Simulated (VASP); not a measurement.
PbAu2:

```
Pb Au
1.0
     0.00000    3.96350    3.96350
     3.96350    0.00000    3.96350
     3.96350    3.96350    0.00000
Pb Au
2 4
Direct
  0.75000 0.75000 0.75000
  0.50000 0.50000 0.50000
  0.12500 0.62500 0.12500
  0.12500 0.12500 0.62500
  0.62500 0.12500 0.12500
  0.12500 0.12500 0.12500
```

| Quantity | Value |
| --- | --- |
| Program | VASP 6.6.1 |
| Task | relaxation of cell and atoms |
| Functional | vdW-DF-cx |
| Potentials or basis | VASP PAW PBE potentials, release 64 (Pb_d, Au) |
| Cutoff | 600 eV |
| k mesh | 6 × 6 × 6 |
| Occupations | fermi-dirac, width 0.05 eV |
| Spin | no spin polarisation |

At the start: pressure 1.9 GPa; volume 20.75 Å³/atom.

How do energy, volume and symmetry change on relaxing?

Over 3 steps the energy falls by 2.2 meV/atom and the volume is 21.13 Å³/atom (+1.8 %); space group Fd-3m (No. 227, to 0.05 Å).

The path:
| step | energy change (eV) | largest force (eV/Å) | pressure (GPa) | volume (Å³) |
| --- | --- | --- | --- | --- |
| 1 | 0.0000 | 0.0000 | 1.94 | 124.53 |
| 2 | 0.0005 | 0.0000 | -1.83 | 129.12 |
| 3 | -0.0132 | 0.0000 | -0.01 | 126.76 |

Final structure:
```
Pb Au
1.0
     0.00000    3.98706    3.98706
     3.98706    0.00000    3.98706
     3.98706    3.98706    0.00000
Pb Au
2 4
Cartesian
  5.9806 5.9806 5.9806
  3.9871 3.9871 3.9871
  2.9903 0.9968 2.9903
  2.9903 2.9903 0.9968
  0.9968 2.9903 2.9903
  0.9968 0.9968 0.9968
```

Caveat: the PAW data sets were made with another functional, which shifts forces and pressure a little.

Run time: the vdW-DF-cx cell relaxation behind this (6 atoms in its input) needed 15 min of wall time on one MPI rank of Intel Xeon Platinum 8488C (Sapphire Rapids). The command was `mpirun -np 1 vasp_std > vasp.out`. The host was shared with other jobs.
